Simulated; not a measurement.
17O NMR of the central transition in TeH2O4

Cell: a computed structure from the Materials Project (it need not be an observed phase), taken as it stands.

```cif
data_TeH2O4
_symmetry_space_group_name_H-M 'P2_1/c'
_symmetry_Int_Tables_number 14
_cell_length_a 5.8950
_cell_length_b 4.8531
_cell_length_c 5.2249
_cell_angle_alpha 90.000
_cell_angle_beta 116.148
_cell_angle_gamma 90.000
loop_
_atom_site_label
_atom_site_type_symbol
_atom_site_symmetry_multiplicity
_atom_site_Wyckoff_symbol
_atom_site_fract_x
_atom_site_fract_y
_atom_site_fract_z
Te Te 2 a 0.0000 0.5000 0.5000
H H 4 e 0.6084 0.2597 0.1980
O7 O 4 e 0.6634 0.3650 0.3760
O11 O 4 e 0.1107 0.1867 0.3585
```

One atom of each set is listed.

All values are calculated (DFT, PBE, plane waves and PAW, scalar-relativistic, 420 eV cutoff, Γ-centred 4×4×5 k-points, Fermi–Dirac smearing 0.02 eV), not measured.

17O has I = 5/2 and Q = -25.58 mb (Pyykkö 2018); at 7.05 T its Larmor frequency is ν₀ = 40.7 MHz. Only the quadrupole interaction is simulated: positions count from each site's isotropic chemical shift, and shift anisotropy, dipolar and J coupling are left out.

Simulated pattern of one O site (static powder, Gaussian broadening 5 kHz):

(offset (kHz), height): (-71.1, 1), (-66.3, 16), (-61.5, 39), (-56.7, 43), (-52.0, 46), (-47.2, 48), (-42.4, 52), (-37.6, 56), (-32.8, 62), (-28.1, 70), (-23.3, 87), (-18.5, 100), (-13.7, 84), (-8.9, 76), (-4.2, 73), (0.6, 72), (5.4, 66), (10.2, 80), (15.0, 97), (19.7, 57), (24.5, 43), (29.3, 36), (34.1, 14), (38.8, 0)

(1) Which |C_Q| and η does the pattern imply?

## Answers

(1) The pattern spans 98.9 kHz before broadening and its centre of gravity is at -14.0 kHz, which fixes P_Q; the places of the horns and steps fix η. That gives P_Q = 9.75 MHz, |C_Q| = 9.30 MHz and η = 0.54, the values that the calculation gives site O11 (2 Te at 1.92–1.93 Å, angle 136°). The other sites have |C_Q| = 8.55 MHz. The sign of C_Q can't be read from the pattern.

At O11 V_zz runs parallel to the line that joins its two neighbours (within 1°).

At this cell the PBE pressure is 9 GPa, so with PBE the cell would grow if it were relaxed. The entry's cell may itself be off. The largest force is 0.6 eV/Å, so the atoms aren't at the calculated equilibrium and relaxing them would move these values. Without spin–orbit coupling the gradients at and beside Te can be off by some per cent, at some sites by more.

Run time: the run behind this (14 atoms in its input) needed 18 s of wall time on one thread of Arm Neoverse V2. The command was `dft run input.yaml --threads 1 --pin off --max-ram 2560MiB --backend cpu --events-out ev --progress --plain --runs-dir out`. The host was shared, and the program was a development build.
